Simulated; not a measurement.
# BaGaSi: hydrostatic pressure series

Method: DFT PBE, scalar-relativistic, plane waves, PAW. Run with 420 eV cutoff, 12×12×8 k-mesh, Gaussian smearing of 0.10 eV, no spin polarisation.

Reference structure (relaxed):

```
Ba Ga Si
1.0
     4.27016    0.00000    0.00000
    -2.13508    3.69807    0.00000
     0.00000    0.00000    5.13619
Ba Ga Si
1 1 1
Direct
  0.00000 0.00000 0.00000
  0.33333 0.66667 0.50000
  0.66667 0.33333 0.50000
```

Cell and atoms are relaxed at each pressure within the symmetry of the start, at zero temperature, so transitions that lower the symmetry aren't seen. The k-mesh given is that at zero pressure and may differ at others.

Problem. Give the structure at 4 GPa.

Solution.
```
Ba Ga Si
1.0
     4.18440    0.00000    0.00000
    -2.09220    3.62380    0.00000
     0.00000    0.00000    4.97677
Ba Ga Si
1 1 1
Cartesian
  0.0000 0.0000 0.0000
  0.0000 2.4159 2.4884
  2.0922 1.2079 2.4884
```
The structure is hexagonal, space group P-6m2 (No. 187). The conventional cell has a = 4.184 Å, b = 4.184 Å, c = 4.977 Å, α = 90.00°, β = 90.00°, γ = 120.00°. Around Ba (site symmetry -6m2) lie 6 Ga at 3.47 Å and 6 Si at 3.47 Å. Around Ga (site symmetry -6m2) lie 3 Si at 2.42 Å. Si (site symmetry -6m2) has 3 Ga at 2.42 Å as nearest neighbours.

Timing: 7 of the runs behind this (inputs of 3 atoms) needed 34 s to 1.8 min of wall time each (median 64 s), on 1 to 2 threads of Intel Xeon 6975P-C (Granite Rapids), where recorded. For example: PBE cell relaxation, 34 s on 2 threads. Some hosts were shared, so the times are rough. The program was a development build.
